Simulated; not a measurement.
Input and command of a calculation (plane waves; scalar-relativistic PAW potentials unless the input names others):

```yaml
crystal:
  lattice:
    - [15.4, 0.0, 0.0]
    - [0.0, 11.6, 0.0]
    - [0.0, 0.0, 3.161678344]
  atoms:
    - { symbol: Hf, position: [0.5, 0.5893076202, 0.0] }
    - { symbol: "N", position: [0.6040868934, 0.5976814357, 0.5] }
    - { symbol: Hf, position: [0.3956194184, 0.4050743533, 0.5] }
    - { symbol: "N", position: [0.305351756, 0.419396139, 0.0] }
    - { symbol: "N", position: [0.694648244, 0.419396139, 1.0] }
    - { symbol: Hf, position: [0.6043805816, 0.4050743533, 0.5] }
    - { symbol: "N", position: [0.5, 0.3902938488, 0.0] }
    - { symbol: Hf, position: [0.2984406599, 0.5880473376, 0.0] }
    - { symbol: Hf, position: [0.7015593401, 0.5880473376, 1.0] }
    - { symbol: "N", position: [0.3959131066, 0.5976814357, 0.5] }
basis:
  ecutwfc: 420
kpoints:
  mp_grid: { grid: [1, 1, 17] }
hamiltonian:
  xc: pbe
scf:
  occupations: { method: gaussian, width: 0.05 }
  max_iter: 75
output:
  forces: true
  eigenvalues: true
  stress: true
total_charge: -4
```

```bash
dft run input.yaml --threads 4 --pin off --max-ram 11264MiB --backend cpu --events-out ev --progress --plain --runs-dir out
```

Abridged log:
```
Pseudopotentials: kind: paw
Pseudopotential: Hf, paw, valence charge 26, recommended cutoff 420 eV (normal)
Pseudopotential: N, paw, valence charge 5, recommended cutoff 420 eV (normal)
Functional definition: PBE
Crystal: 10 atoms, lattice volume = 564.802 Å³
Basis set: ecut = 420 eV, 11055 PW (Γ), exchange–correlation on 216×160×48 points (8 copies of the dense FFT grid, shifted against one another)
Bands: 96, of which v1, the nominal top of the filled ones, is band 80 counted from 1 (79 counted from 0)
Symmetry: 4 space group operations
Space group: Pmm2 (ITA 25), of the structure as read, at distance tolerance 8.3e-5 Å
k-points: 9 of 17
Initial density: superposition of atomic densities (neutral atoms scaled as one to the charged cell's electrons: chi_scale 0, normalization atom), corrected by the library's trained network
Initial wavefunctions: pseudopotential atomic-orbital guess
Functional: x = pbe(κ = 0.804, μ = 0.21951497), c = pbe(β = 0.06672455)
SCF iter   1: F=—  HF=-81156.941394 eV  |F-HF|=—  |Δ(HF+E_count)|=         —  Δρ=9.83e-1  dr2=3.01e4  ethr=1.77e-3  ⟨swp⟩=30.9  Hψ=10660  notcnv=0  defer=1
SCF iter   2: F=—  HF=-98823.400018 eV  |F-HF|=—  |Δ(HF+E_count)|=    1.77e4  Δρ=2.17e0  dr2=6.05e4  ethr=1.77e-3  ⟨swp⟩=36.6  Hψ=32990  notcnv=0  defer=110
SCF iter   3: F=—  HF=-90409.268219 eV  |F-HF|=—  |Δ(HF+E_count)|=    8.41e3  Δρ=1.46e0  dr2=2.42e4  ethr=1.77e-3  ⟨swp⟩=22.2  Hψ=20345  notcnv=1  defer=131
SCF iter   4: F=—  HF=-83531.191300 eV  |F-HF|=—  |Δ(HF+E_count)|=    6.88e3  Δρ=5.27e-1  dr2=5.06e3  ethr=1.77e-3  ⟨swp⟩=33.7  Hψ=19376  notcnv=0  defer=127
SCF iter   5: F=—  HF=-81696.561804 eV  |F-HF|=—  |Δ(HF+E_count)|=    1.83e3  Δρ=2.74e-1  dr2=1.76e3  ethr=1.77e-3  ⟨swp⟩=25.4  Hψ=12131  notcnv=0  defer=123
SCF iter   6: F=—  HF=-81334.250758 eV  |F-HF|=—  |Δ(HF+E_count)|=    3.62e2  Δρ=2.05e-1  dr2=1.48e3  ethr=1.77e-3  ⟨swp⟩=14.0  Hψ=5425  notcnv=0  defer=117
SCF iter   7: F=—  HF=-80961.794739 eV  |F-HF|=—  |Δ(HF+E_count)|=    3.72e2  Δρ=1.53e-1  dr2=7.62e2  ethr=1.77e-3  ⟨swp⟩=13.0  Hψ=5161  notcnv=0  defer=104
SCF iter   8: F=—  HF=-80853.857449 eV  |F-HF|=—  |Δ(HF+E_count)|=    1.08e2  Δρ=1.32e-1  dr2=6.24e2  ethr=1.77e-3  ⟨swp⟩=9.7  Hψ=3270  notcnv=0  defer=101
   ...
SCF iter  31: F=—  HF=-80522.407399 eV  |F-HF|=—  |Δ(HF+E_count)|=   7.37e-4  Δρ=2.19e-4  dr2=4.25e-3  ethr=7.63e-6  ⟨swp⟩=2.7  Hψ=881  notcnv=0  defer=74
SCF iter  32: F=—  HF=-80522.407222 eV  |F-HF|=—  |Δ(HF+E_count)|=   1.77e-4  Δρ=1.19e-4  dr2=5.42e-4  ethr=2.68e-6  ⟨swp⟩=2.6  Hψ=923  notcnv=0  defer=74
SCF iter  33: F=—  HF=-80522.407207 eV  |F-HF|=—  |Δ(HF+E_count)|=   1.57e-5  Δρ=4.73e-5  dr2=1.09e-4  ethr=3.41e-7  ⟨swp⟩=3.1  Hψ=995  notcnv=0  defer=73
SCF iter  34: F=—  HF=-80522.407196 eV  |F-HF|=—  |Δ(HF+E_count)|=   1.02e-5  Δρ=2.89e-5  dr2=5.03e-5  ethr=6.88e-8  ⟨swp⟩=3.0  Hψ=932  notcnv=0  defer=73
SCF iter  35: F=—  HF=-80522.407387 eV  |F-HF|=—  |Δ(HF+E_count)|=   1.90e-4  Δρ=1.20e-5  dr2=6.04e-6  ethr=3.16e-8  ⟨swp⟩=1.9  Hψ=1008  notcnv=0  defer=74
SCF iter  36: F=—  HF=-80522.407387 eV  |F-HF|=—  |Δ(HF+E_count)|=   4.45e-8  Δρ=5.11e-6  dr2=5.41e-7  ethr=3.80e-9  ⟨swp⟩=2.7  Hψ=1329  notcnv=0  defer=74
SCF iter  37: F=—  HF=-80522.407387 eV  |F-HF|=—  |Δ(HF+E_count)|=   3.24e-8  Δρ=2.72e-6  dr2=1.50e-7  ethr=3.40e-10  ⟨swp⟩=3.1  Hψ=1405  notcnv=0  defer=74
SCF iter  38: F=-80522.407387 eV  HF=-80522.407387 eV  |F-HF|=2.92e-8  |Δ(HF+E_count)|=   6.10e-8  Δρ=2.19e-6  dr2=5.42e-8  ethr=6.29e-11  ⟨swp⟩=26.7  Hψ=6633  notcnv=0
SCF 1 converged in 38 iterations: F = -80522.407387 eV  dr2 = 5.42e-8
SCF converged after 38 iterations
Free energy (F): -80522.407387 eV
Harris-Foulkes:  -80522.407387 eV  (|F-HF|=2.92e-8)
Internal energy: -80522.394120 eV  (E = F + TS)
E sigma→0 (E₀):  -80522.400753 eV
Entropy (-TS):   -0.013267 eV (-1.327 meV/atom)
Fermi energy:    2.920749 eV
--- Forces (eV/Å), atoms counted from 1 ---
  atom   1  Hf     0.00000000     0.51090969     0.00000000
  atom   2  N      0.26140685    -0.11360055     0.00000000
  atom   3  Hf     0.40163938    -0.21044790     0.00000000
  atom   4  N     -0.46961242    -0.33599969     0.00000000
  atom   5  N      0.46961242    -0.33599969     0.00000000
  atom   6  Hf    -0.40163938    -0.21044790     0.00000000
  atom   7  N      0.00000000     0.05107577     0.00000000
  atom   8  Hf     0.48807453     0.37902729     0.00000000
  atom   9  Hf    -0.48807453     0.37902729     0.00000000
  atom  10  N     -0.26140685    -0.11360055     0.00000000
--- Stress (GPa, compression-positive) ---
       -1.948384       0.000000       0.000000
        0.000000      -1.435566       0.000000
        0.000000       0.000000      -1.293400
  P = ⅓ Tr σ = -1.5591 GPa (-15.591 kbar)
```

**Question.** What is wrong with this input?

**Answer.** The fault is a charge that the system can't hold (total_charge: not typed → -4, the first being the value of the sound run). Setting it back cures it. The run converged all the same, with a total energy on another zero, pressure -1.56 GPa (with the neutralising background of the charged cell) (averaged over a cell that holds vacuum), largest force 0.618 eV/Å, no gap on the mesh, so convergence alone doesn't show that an input is right. A reference run on usual settings, whose relaxation ended at this geometry, converged, and the end of its own relaxation has pressure 0.00 GPa (averaged over a cell that holds vacuum), largest force 0.009 eV/Å, no gap on the mesh.

Time: 2.3 min on 4 threads of AMD EPYC 7R43 64-Core Processor (Zen 3) (shared host), peak memory 1.6 GiB.